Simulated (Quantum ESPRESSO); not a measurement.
# SmS (Fm-3m) in Quantum ESPRESSO: convergence with wavefunction cutoff

Aim: find how far wavefunction cutoff must go before the results for SmS settle, at PBEsol. This setting moves, with any that are tied to it; all else stays.

Everything below comes from runs of Quantum ESPRESSO 7.5. Logs are shortened: lines on timing, memory, paths and dates and some standing lists are left out, and cuts for length are marked.

## (1) The structure

The structure is cubic, space group Fm-3m (No. 225). Conventional cell: a = 5.880 Å, b = 5.880 Å, c = 5.880 Å, α = 90.00°, β = 90.00°, γ = 90.00°. Around Sm (site symmetry m-3m) lie 6 S at 2.94 Å. S (site symmetry m-3m) is surrounded by 6 Sm at 2.94 Å.

## (2) With wavefunction cutoff 20 Ry

pw.in reads:

```
&CONTROL
  calculation = 'scf'
  prefix = 'pwscf'
  outdir = './tmp'
  pseudo_dir = './pseudo'
  tprnfor = .true.
  tstress = .true.
  disk_io = 'nowf'
/
&SYSTEM
  ibrav = 0
  nat = 2
  ntyp = 2
  ecutwfc = 20
  ecutrho = 300
  nbnd = 21
  input_dft = 'pbesol'
  occupations = 'smearing'
  smearing = 'mv'
  degauss = 0.00734986
  nspin = 2
  starting_magnetization(1) = 0.3125
  starting_magnetization(2) = 0
/
&ELECTRONS
  conv_thr = 4d-10
  electron_maxstep = 120
  mixing_beta = 0.3
/
ATOMIC_SPECIES
Sm   150.3600 Sm.GGA_PBE-JTH.UPF
S     32.0600 S.GGA_PBE-JTH.UPF
CELL_PARAMETERS angstrom
   0.0000000000    2.9400000000    2.9400000000
   2.9400000000    0.0000000000    2.9400000000
   2.9400000000    2.9400000000    0.0000000000
ATOMIC_POSITIONS crystal
Sm     0.5000000000    0.5000000000    0.5000000000
S      0.0000000000    0.0000000000    0.0000000000
K_POINTS automatic
8 8 8 0 0 0
```

Potentials or basis: JTH 2.0 PBE.

Run with:

```console
$ OMP_NUM_THREADS=1 pw.x -in pw.in > pw.out
```

Run time: 74 s. Hardware: 1 thread of Arm Neoverse V1, shared host; peak memory 0.34 GiB.

What came out:

```yaml
Free_energy: -9011.8338 eV
Pressure: -7.7 GPa
Band_gap_on_the_k_mesh: none (metal or under the smearing width)
Net_moment: 5.91 μB per cell
Absolute_moment: 6.06 μB per cell
Site_moments: Sm +5.61; S -0.07 μB
Valence_electrons_inside_the_program's_atomic_spheres: Sm 13.46; S 5.41
```

## (3) With wavefunction cutoff 25 Ry

Edit pw.in of step 2 so:

```diff
@@ -13,3 +13,3 @@
   ntyp = 2
-  ecutwfc = 20
+  ecutwfc = 25
   ecutrho = 300
```

Potentials or basis: JTH 2.0 PBE.

Run with:

```console
$ OMP_NUM_THREADS=1 pw.x -in pw.in > pw.out
```

It took 75 s on 1 thread of Arm Neoverse V1, shared host; peak memory 0.34 GiB.

What came out:

```
Free energy                                           : -9011.9061 eV
Pressure                                              : -5.9 GPa
Band gap on the k mesh                                : none (metal or under the smearing width)
Net moment                                            : 5.91 μB per cell
Absolute moment                                       : 6.06 μB per cell
Site moments                                          : Sm +5.61; S -0.07 μB
Valence electrons inside the program's atomic spheres : Sm 13.46; S 5.42
```

## (4) With wavefunction cutoff 30 Ry

Edit pw.in of step 3 so:

```diff
@@ -13,3 +13,3 @@
   ntyp = 2
-  ecutwfc = 25
+  ecutwfc = 30
   ecutrho = 300
```

Run with:

```console
$ OMP_NUM_THREADS=1 pw.x -in pw.in > pw.out
```

Run time: 93 s. Hardware: 1 thread of Arm Neoverse V1, shared host; peak memory 0.34 GiB.

What came out:

| Item | Value |
| --- | --- |
| Free energy | -9011.9215 eV |
| Pressure | -6.0 GPa |
| Band gap on the k mesh | none (metal or under the smearing width) |
| Net moment | 5.90 μB per cell |
| Absolute moment | 6.06 μB per cell |
| Site moments | Sm +5.60; S -0.07 μB |
| Valence electrons inside the program's atomic spheres | Sm 13.46; S 5.42 |

## (5) With wavefunction cutoff 35 Ry

Edit pw.in of step 4 so:

```diff
@@ -13,3 +13,3 @@
   ntyp = 2
-  ecutwfc = 30
+  ecutwfc = 35
   ecutrho = 300
```

Run with:

```console
$ OMP_NUM_THREADS=1 pw.x -in pw.in > pw.out
```

Run time: 94 s. Hardware: 1 thread of Arm Neoverse V1, shared host; peak memory 0.35 GiB.

Results:

| Item | Value |
| --- | --- |
| Free energy | -9011.9313 eV |
| Pressure | -5.9 GPa |
| Band gap on the k mesh | none (metal or under the smearing width) |
| Net moment | 5.90 μB per cell |
| Absolute moment | 6.06 μB per cell |
| Site moments | Sm +5.60; S -0.06 μB |
| Valence electrons inside the program's atomic spheres | Sm 13.46; S 5.42 |

## (6) With wavefunction cutoff 40 Ry

Edit pw.in of step 5 so:

```diff
@@ -13,4 +13,4 @@
   ntyp = 2
-  ecutwfc = 35
-  ecutrho = 300
+  ecutwfc = 40
+  ecutrho = 320
   nbnd = 21
```

Potentials or basis: JTH 2.0 PBE.

Run with:

```console
$ OMP_NUM_THREADS=1 pw.x -in pw.in > pw.out
```

Wall time 86 s (1 thread of Arm Neoverse V1, shared host); peak memory 0.38 GiB.

It converged, with:

```
Free energy                                           : -9011.9348 eV
Pressure                                              : -5.9 GPa
Band gap on the k mesh                                : none (metal or under the smearing width)
Net moment                                            : 5.90 μB per cell
Absolute moment                                       : 6.06 μB per cell
Site moments                                          : Sm +5.60; S -0.06 μB
Valence electrons inside the program's atomic spheres : Sm 13.46; S 5.42
```

## (7) With wavefunction cutoff 45 Ry

Edit pw.in of step 6 so:

```diff
@@ -13,4 +13,4 @@
   ntyp = 2
-  ecutwfc = 40
-  ecutrho = 320
+  ecutwfc = 45
+  ecutrho = 360
   nbnd = 21
```

Run with:

```console
$ OMP_NUM_THREADS=1 pw.x -in pw.in > pw.out
```

Run time: 2.1 min. Hardware: 1 thread of Arm Neoverse V1, shared host; peak memory 0.45 GiB.

Results (log left out):

```
Free energy                                           : -9011.9368 eV
Pressure                                              : -5.9 GPa
Band gap on the k mesh                                : none (metal or under the smearing width)
Net moment                                            : 5.90 μB per cell
Absolute moment                                       : 6.06 μB per cell
Site moments                                          : Sm +5.60; S -0.06 μB
Valence electrons inside the program's atomic spheres : Sm 13.46; S 5.42
```

## (8) With wavefunction cutoff 50 Ry

Edit pw.in of step 7 so:

```diff
@@ -13,4 +13,4 @@
   ntyp = 2
-  ecutwfc = 45
-  ecutrho = 360
+  ecutwfc = 50
+  ecutrho = 400
   nbnd = 21
```

Run with:

```console
$ OMP_NUM_THREADS=1 pw.x -in pw.in > pw.out
```

Wall time 2.4 min (1 thread of Arm Neoverse V1, shared host); peak memory 0.52 GiB.

The run converged. Its results:

```yaml
Free_energy: -9011.9380 eV
Pressure: -5.9 GPa
Band_gap_on_the_k_mesh: none (metal or under the smearing width)
Net_moment: 5.90 μB per cell
Absolute_moment: 6.06 μB per cell
Site_moments: Sm +5.60; S -0.06 μB
Valence_electrons_inside_the_program's_atomic_spheres: Sm 13.46; S 5.42
```

## (9) With wavefunction cutoff 60 Ry

Edit pw.in of step 8 so:

```diff
@@ -13,4 +13,4 @@
   ntyp = 2
-  ecutwfc = 50
-  ecutrho = 400
+  ecutwfc = 60
+  ecutrho = 480
   nbnd = 21
```

Potentials or basis: JTH 2.0 PBE.

Run with:

```console
$ OMP_NUM_THREADS=1 pw.x -in pw.in > pw.out
```

Wall time 2.7 min (1 thread of Arm Neoverse V1, shared host); peak memory 0.68 GiB.

It converged, with:

| Property | Result |
| --- | --- |
| Free energy | -9011.9389 eV |
| Pressure | -5.9 GPa |
| Band gap on the k mesh | none (metal or under the smearing width) |
| Net moment | 5.90 μB per cell |
| Absolute moment | 6.06 μB per cell |
| Site moments | Sm +5.60; S -0.06 μB |
| Valence electrons inside the program's atomic spheres | Sm 13.46; S 5.42 |

## (10) With wavefunction cutoff 75 Ry

Edit pw.in of step 9 so:

```diff
@@ -13,4 +13,4 @@
   ntyp = 2
-  ecutwfc = 60
-  ecutrho = 480
+  ecutwfc = 75
+  ecutrho = 600
   nbnd = 21
```

Potentials or basis: JTH 2.0 PBE.

Run with:

```console
$ OMP_NUM_THREADS=1 pw.x -in pw.in > pw.out
```

pw.out:

```text
This program is part of the open-source Quantum ESPRESSO suite
     for quantum simulation of materials; please cite
         "P. Giannozzi et al., J. Phys.:Condens. Matter 21 395502 (2009);
         "P. Giannozzi et al., J. Phys.:Condens. Matter 29 465901 (2017);
         "P. Giannozzi et al., J. Chem. Phys. 152 154105 (2020);
     in publications or presentations arising from this work. More details at

     file Sm.GGA_PBE-JTH.UPF: wavefunction(s)  5S 6S 5P 0P 5D 0D 4F 0F renormalized
     file S.GGA_PBE-JTH.UPF: wavefunction(s)  3S 0S 3P 0P renormalized

     IMPORTANT: XC functional enforced from input :
     Exchange-correlation= PBESOL
                           (   1   4  10   8   0   0   0)
     Any further DFT definition will be discarded
     Please, verify this is what you really want

     Message from routine setup:
     using ibrav=0 with symmetry is DISCOURAGED, use correct ibrav instead

     G-vector sticks info
     --------------------
     sticks:   dense  smooth     PW     G-vecs:    dense   smooth      PW
     Sum        2563    1285    379                85275    30155    4813

     Using Slab Decomposition

     bravais-lattice index     =            0
     lattice parameter (alat)  =       7.8571  a.u.
     unit-cell volume          =     342.9798 (a.u.)^3
     number of atoms/cell      =            2
     number of atomic types    =            2
     number of electrons       =        22.00
     number of Kohn-Sham states=           21
     kinetic-energy cutoff     =      75.0000  Ry
     charge density cutoff     =     600.0000  Ry
     scf convergence threshold =      4.0E-10
     mixing beta               =       0.3000
     number of iterations used =            8  plain     mixing
     Exchange-correlation= PBESOL
                           (   1   4  10   8   0   0   0)

     celldm(1)=   7.857080  celldm(2)=   0.000000  celldm(3)=   0.000000
     celldm(4)=   0.000000  celldm(5)=   0.000000  celldm(6)=   0.000000

     crystal axes: (cart. coord. in units of alat)
               a(1) = (   0.000000   0.707107   0.707107 )
               a(2) = (   0.707107   0.000000   0.707107 )
               a(3) = (   0.707107   0.707107   0.000000 )

     reciprocal axes: (cart. coord. in units 2 pi/alat)
               b(1) = ( -0.707107  0.707107  0.707107 )
               b(2) = (  0.707107 -0.707107  0.707107 )
               b(3) = (  0.707107  0.707107 -0.707107 )

     PseudoPot. # 1 for Sm read from file:
     Sm.GGA_PBE-JTH.UPF
     Pseudo is Projector augmented-wave + core cor, Zval = 16.0
     Generated using ATOMPAW code
     Shape of augmentation charge: SINC**2
     Using radial grid of 1107 points,  8 beta functions with:
                l(1) =   0
                l(2) =   0
                l(3) =   1
                l(4) =   1
                l(5) =   2
                l(6) =   2
                l(7) =   3
                l(8) =   3
     Q(r) pseudized with 0 coefficients

     PseudoPot. # 2 for S  read from file:
     S.GGA_PBE-JTH.UPF
     Pseudo is Projector augmented-wave + core cor, Zval =  6.0
[... 28 lines left out ...]
        k(    1) = (   0.0000000   0.0000000   0.0000000), wk =   0.0019531
        k(    2) = (   0.0883883   0.0883883  -0.0883883), wk =   0.0156250
        k(    3) = (   0.1767767   0.1767767  -0.1767767), wk =   0.0156250
        k(    4) = (   0.2651650   0.2651650  -0.2651650), wk =   0.0156250
        k(    5) = (  -0.3535534  -0.3535534   0.3535534), wk =   0.0078125
        k(    6) = (   0.1767767   0.0000000   0.0000000), wk =   0.0117188
[... 21 lines left out ...]
        k(   28) = (  -0.7071068   0.1767767  -0.0000000), wk =   0.0234375
        k(   29) = (  -0.7071068   0.3535534   0.0000000), wk =   0.0117188

     Dense  grid:    85275 G-vectors     FFT dimensions: (  64,  64,  64)

     Smooth grid:    30155 G-vectors     FFT dimensions: (  45,  45,  45)

     Check: negative core charge=   -0.000001
     Generating pointlists ...
     new r_m :   0.2917 (alat units)  2.2918 (a.u.) for type    1
     new r_m :   0.2917 (alat units)  2.2918 (a.u.) for type    2

     Initial potential from superposition of free atoms

     starting charge      21.9944, renormalised to      22.0000

     negative rho (up, down):  2.595E-02 2.700E-02
     Starting wfcs are   40 randomized atomic wfcs

     Self-consistent Calculation

     iteration #  1     ecut=    75.00 Ry     beta= 0.30
     Davidson diagonalization with overlap
     ethr =  1.00E-02,  avg # of iterations =  3.5

     negative rho (up, down):  2.687E-02 2.821E-02
[... 187 lines left out ...]
     iteration # 17     ecut=    75.00 Ry     beta= 0.30
     Davidson diagonalization with overlap
     ethr =  2.36E-12,  avg # of iterations =  1.3

     negative rho (up, down):  2.868E-02 3.006E-02

     Magnetic moment per site  (integrated on atomic sphere of radius R)
     atom   1 (R=0.292)  charge= 13.4553  magn=  5.6022
     atom   2 (R=0.292)  charge=  5.4162  magn= -0.0648

     End of self-consistent calculation

 ------ SPIN UP ------------

          k = 0.0000 0.0000 0.0000 (  3719 PWs)   bands (ev):

   -29.1362  -8.6520  -8.6520  -8.6520  -2.4605   8.2895   8.2895   8.2895
    10.6367  11.1414  11.1414  11.1414  11.3414  11.3414  11.3414  11.8825
    11.8825  11.8825  12.0516  12.7956  12.7956
[... 153 lines left out ...]
   -29.1117  -8.9431  -8.8470  -8.7370  -1.7453   6.4281   7.2461   7.3229
    10.7390  10.8048  10.8547  10.8968  10.9907  10.9970  11.1411  13.0323
    13.2049  14.6286  15.1217  16.1540  18.1308

          k =-0.7071 0.1768-0.0000 (  3762 PWs)   bands (ev):

   -29.1099  -8.9355  -8.8028  -8.7940  -1.9553   7.1386   7.3752   7.6531
    10.4313  10.8211  10.8370  10.9222  10.9678  11.0062  11.1872  11.5342
    14.3722  14.7494  15.4124  15.7104  15.8951

          k =-0.7071 0.3536 0.0000 (  3736 PWs)   bands (ev):

   -29.1099  -8.8696  -8.8696  -8.8129  -1.8340   6.8670   7.2918   7.2918
    10.7770  10.7770  10.8207  10.9044  10.9926  10.9926  11.1503  12.9019
    12.9019  14.7299  15.0121  15.7207  18.5851

 ------ SPIN DOWN ----------

          k = 0.0000 0.0000 0.0000 (  3719 PWs)   bands (ev):

   -26.6028  -6.7117  -6.7117  -6.7117  -2.4430   8.4673   8.4673   8.4673
    12.6416  12.6416  12.6416  12.6911  13.5377  13.5377  14.4400  14.7447
    14.7447  14.7447  15.2260  15.2260  15.2260
[... 153 lines left out ...]
   -26.5711  -7.1193  -6.9579  -6.8193  -1.6948   6.6667   7.4107   7.5840
    13.1452  13.3830  14.4767  14.5030  14.6780  14.8182  14.9613  15.1508
    15.2367  15.6343  16.2647  17.0265  18.9832

          k =-0.7071 0.1768-0.0000 (  3762 PWs)   bands (ev):

   -26.5688  -7.0693  -6.9066  -6.9019  -1.9660   7.4279   7.5463   7.8827
    11.3759  14.3451  14.6137  14.6307  14.6384  14.8012  14.9618  15.0906
    15.2879  15.9374  16.3076  16.6407  16.8739

          k =-0.7071 0.3536 0.0000 (  3736 PWs)   bands (ev):

   -26.5687  -6.9863  -6.9863  -6.9454  -1.8128   7.0282   7.5608   7.5608
    13.0233  13.0233  14.6105  14.6105  14.6137  14.7897  14.9599  15.2175
    15.2175  15.5822  15.9786  16.8890  19.3807

     the Fermi energy is    11.0840 ev

!    total energy              =    -662.36535696 Ry
     total all-electron energy =      -662.365357 Ry
     estimated scf accuracy    <          8.4E-11 Ry
     smearing contrib. (-TS)   =       0.00175165 Ry
     internal energy E=F+TS    =    -662.36710861 Ry

     The total energy is F=E-TS. E is the sum of the following terms:
     one-electron contribution =     -59.71137603 Ry
     hartree contribution      =      42.10819294 Ry
     xc contribution           =     -23.97084390 Ry
     ewald contribution        =    -139.31475995 Ry
     one-center paw contrib.   =    -481.47832168 Ry

     total magnetization       =     5.90 Bohr mag/cell
     absolute magnetization    =     6.06 Bohr mag/cell

     convergence has been achieved in  17 iterations

     negative rho (up, down):  2.868E-02 3.006E-02

     Forces acting on atoms (cartesian axes, Ry/au):

     atom    1 type  1   force =     0.00000000    0.00000000   -0.00000000
     atom    2 type  2   force =     0.00000000   -0.00000000    0.00000000

     Total force =     0.000000     Total SCF correction =     0.000000

     Computing stress (Cartesian axis) and pressure

     negative rho (up, down):  2.868E-02 3.006E-02
          total   stress  (Ry/bohr**3)                   (kbar)     P=      -58.63
  -0.00039854   0.00000000   0.00000000          -58.63        0.00        0.00
   0.00000000  -0.00039854   0.00000000            0.00      -58.63        0.00
   0.00000000   0.00000000  -0.00039854            0.00        0.00      -58.63

=------------------------------------------------------------------------------=
   JOB DONE.
=------------------------------------------------------------------------------=
```

It took 3.9 min on 1 thread of Arm Neoverse V1, shared host; peak memory 0.94 GiB.

What came out:

* Free energy: -9011.9398 eV
* Pressure: -5.9 GPa
* Band gap on the k mesh: none (metal or under the smearing width)
* Net moment: 5.90 μB per cell
* Absolute moment: 6.06 μB per cell
* Site moments: Sm +5.60; S -0.06 μB
* Valence electrons inside the program's atomic spheres: Sm 13.46; S 5.42

## (11) The series at a glance

| wavefunction cutoff | energy less the tightest run, at zero smearing (meV/atom) | pressure (GPa) | SCF cycles | CPU time (s) | peak memory (GiB) |
| --- | --- | --- | --- | --- | --- |
| 20 Ry | 53.01 | -7.66 | 17 | 74 | 0.34 |
| 25 Ry | 16.86 | -5.90 | 17 | 75 | 0.34 |
| 30 Ry | 9.15 | -5.98 | 18 | 93 | 0.34 |
| 35 Ry | 4.22 | -5.92 | 17 | 94 | 0.35 |
| 40 Ry | 2.48 | -5.90 | 16 | 86 | 0.38 |
| 45 Ry | 1.49 | -5.91 | 16 | 120 | 0.45 |
| 50 Ry | 0.89 | -5.91 | 18 | 140 | 0.52 |
| 60 Ry | 0.45 | -5.86 | 16 | 160 | 0.68 |
| 75 Ry | 0.00 | -5.86 | 17 | 240 | 0.94 |

Against the tightest run, the energy stays within 1 meV/atom from 50 Ry on; the pressure stays within 0.1 GPa from 35 Ry on. The tightest run that finished is the yardstick and may itself not be fully converged.

Caveats: the potentials were made for another functional, which shifts forces and pressure; the magnetic or orbital state may not be the lowest; spin-orbit coupling is left out, which moves the levels of the heavy elements; without U or exact exchange the f levels are misplaced, which can close gaps and shift moments and volumes.
